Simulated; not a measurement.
MnAu2 (I4/mmm): energy against the cell's spin moment

Geometry: a structure as deposited in COD (the entry's cell lengths or inner coordinates differ somewhat from later room-temperature determinations); nothing is relaxed.

Functional, mesh and filling: PBE, 14×14×14 k mesh, Fermi–Dirac smearing of 0.05 eV. PAW means the program on its default frozen-core files; LAPW is all-electron LAPW. Site moments are integrated in spheres about the atoms, whose radii differ between the methods.

Input of the first run:

```yaml
crystal:
  lattice:
    - [-1.6815, 1.6815, 4.296]
    - [1.6815, -1.6815, 4.296]
    - [1.6815, 1.6815, -4.296]
  atoms:
    - { symbol: Mn, position: [0.0, 0.0, 0.0], spin: 4.0 }
    - { symbol: Au, position: [0.35, 0.35, 0.0] }
    - { symbol: Au, position: [0.65, 0.65, 0.0] }
magnetization:
  spin_polarized: true
kpoints:
  mp_grid: { grid: [14, 14, 14] }
scf:
  occupations: { method: fermi_dirac, width: 0.05 }
  lower_state_search: "off"
hamiltonian:
  xc: pbe
  pseudopotentials: { kind: paw }
output:
  forces: true
  stress: true
  eigenvalues: true
  populations: true
  dos: { projected: true, de: 0.1, e_range: [-8, 5] }
  write_density: true
  write_potential: true
  elf: true
  volumetric_format: npy
```

Command: `dft run input.yaml --threads 2 --pin off --max-ram 6144MiB --backend cpu --events-out ev --progress --plain --runs-dir out`

The input for «total moment held at 3.61 μB» by PAW differs from it in these lines, output keys apart:

```diff
-    - { symbol: Mn, position: [0.0, 0.0, 0.0], spin: 4.0 }
+    - { symbol: Mn, position: [0.0, 0.0, 0.0], spin: 3.61 }
+  initial_magnetization: 3.61
+  spin_locking: { lock_magnetization: hard }
```

The input for «total moment held at 1.6 μB» by LAPW differs from it in these lines, output keys apart:

```diff
-    - { symbol: Mn, position: [0.0, 0.0, 0.0], spin: 4.0 }
+    - { symbol: Mn, position: [0.0, 0.0, 0.0], spin: 1.6 }
+  initial_magnetization: 1.6
+  spin_locking: { lock_magnetization: hard }
-  pseudopotentials: { kind: paw }
+  pseudopotentials: { kind: all_electron, lapw: { basis_error: 0.001 } }
```

The total moment M of the cell is held by giving each spin its own Fermi level. Half their difference over μB is the field that would hold M, so μB·B = dF/dM. Energies count from each method's free run. The held moment starts on the atoms that carry the free run's moments.

The free PAW run: Site moments (μB): Mn1 3.81, Au2 0.08, Au3 0.08. Cell moment 4.01 μB.

```
M (μB/cell)  ΔF PAW (meV/cell)  ΔF LAPW (meV/cell)  B, PAW (T)  largest site moment, PAW (μB)  pressure, PAW (GPa)
       0.00            +1831.1                   –           –                           0.00                 -1.9
       0.80            +1558.3                   –       -5020                           0.93                  2.5
       1.60            +1299.0             +1283.8       -6940                           1.77                  2.2
       2.41             +857.2                   –      -11965                           2.63                  3.1
       3.21             +275.3                   –      -11131                           3.35                  5.7
       3.61              +71.5               +71.6       -6139                           3.62                  7.4
       4.61             +172.8              +172.7       +9355                           4.03                 12.4
       5.21             +643.2                   –      +18100                           4.22                 16.4
```

Against an unpolarised PAW run, spin polarisation gains 610.4 meV per atom; the pressure goes from -1.9 to 9.1 GPa, the usual magnetovolume effect: the magnetic state wants the larger volume.

**Question.** Fit ΔF = E₀ + a₂M² + a₄M⁴ to the PAW points up to M = 5.21 μB, leaving out M = 4.61. What does the fit give, and how well does it predict the point left out?

**Answer.** E₀ = +1782.9 meV, a₂ = -208.26 meV/μB², a₄ = +6.117 meV/μB⁴, with a worst miss of 93.9 meV. At M = 4.61 it gives +119.7 meV against the computed +172.8. Since a₂ < 0 the minimum lies at M₀ = √(−a₂/2a₄) = 4.13 μB, against 4.01 μB from the free run.

**Question.** Check μB·B = dF/dM between M = 2.41 and 3.21 μB with the PAW numbers.

**Answer.** ΔF/ΔM = -581.9 meV / 0.80 = -727.4 meV per μB, which is -12567 T with μB = 0.05788 meV/T. The mean of the two holding fields is -11548 T. The slope equals the mean of B over the step, so the two agree where B(M) is nearly straight between its ends, and here they lie within a tenth of each other.

Separate runs put a uniform field on the spins (g = 2):

```json
{"field (T)": "300", "M PAW (μB/cell)": "4.029"}
{"field (T)": "600", "M PAW (μB/cell)": "4.049"}
```

The rows needn't lie on one branch: at M = 0 the run is unmagnetised, so slopes across such rows needn't follow B.

The runs typed with the search for lower states off end where their start leads. Spin–orbit coupling is left out although heavy atoms are present. The magnetic state is the one that this cell and start allow. It needn't be the compound's measured order, which may need a larger cell or be absent.

Timing: 16 timed runs behind this (inputs of 3 atoms) needed 11 s to 11 min of wall time each (median 41 s), on 2 threads of Arm Neoverse V1. The hosts were shared, so the times are rough. The program was a development build.
